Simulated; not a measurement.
Relax this structure to zero stress and force, keeping its symmetry:

```cif
data_structure
_symmetry_space_group_name_H-M 'P 1'
_symmetry_Int_Tables_number 1
_cell_length_a 3.8929
_cell_length_b 3.8929
_cell_length_c 3.8930
_cell_angle_alpha 90.000
_cell_angle_beta 90.000
_cell_angle_gamma 90.006
_cell_volume 59.00
loop_
_atom_site_label
_atom_site_type_symbol
_atom_site_fract_x
_atom_site_fract_y
_atom_site_fract_z
_atom_site_occupancy
Ca1 Ca 0.50000 0.50000 0.00000 1
Ti1 Ti 0.00000 0.00000 0.50000 1
O1 O 0.00000 0.00000 0.00000 1
O2 O 0.00000 0.50000 0.50000 1
O3 O 0.50000 0.00000 0.50000 1
```

The calculation used DFT PBE+U, scalar-relativistic, plane waves, PAW.

Cutoff 420 eV; k points 8×8×8 on the computed 5-atom cell (Γ-centred); Gaussian smearing, width 0.02 eV; U_eff Ti 4.00 eV on the d shells (Löwdin-orthogonalised atomic orbitals); no spin polarisation.

**Question.** What does it relax to?

**Answer.** The volume increases by 0.01 Å³/atom to 11.80 Å³/atom, and the energy changes by under 0.1 meV/atom. Final structure:
```cif
data_structure
_symmetry_space_group_name_H-M 'P 1'
_symmetry_Int_Tables_number 1
_cell_length_a 3.8935
_cell_length_b 3.8935
_cell_length_c 3.8936
_cell_angle_alpha 90.000
_cell_angle_beta 90.000
_cell_angle_gamma 89.997
_cell_volume 59.02
loop_
_atom_site_label
_atom_site_type_symbol
_atom_site_fract_x
_atom_site_fract_y
_atom_site_fract_z
_atom_site_occupancy
Ca1 Ca 0.50000 0.50000 0.00000 1
Ti1 Ti 0.00000 0.00000 0.50000 1
O1 O 0.00000 0.00000 0.00000 1
O2 O 0.00000 0.50000 0.50000 1
O3 O 0.50000 0.00000 0.50000 1
```

Course of the relaxation (steps run on the plane waves of an earlier cell, and the basis is chosen afresh near the end, so energy and pressure can step there; trial steps that raised the energy were taken back; energies are free energies):

```json
{"step": "1", "P (GPa)": "0.09", "V (Å³/atom)": "11.80"}
{"step": "2", "P (GPa)": "0.01", "V (Å³/atom)": "11.80"}
{"step": "3", "P (GPa)": "0.02", "V (Å³/atom)": "11.80"}
```

Symmetry holds off the tilts and polar distortions that many cubic perovskites undergo.

Cost: 1 run of about 0.62 core-minutes, on Arm Neoverse V1 (shared hosts).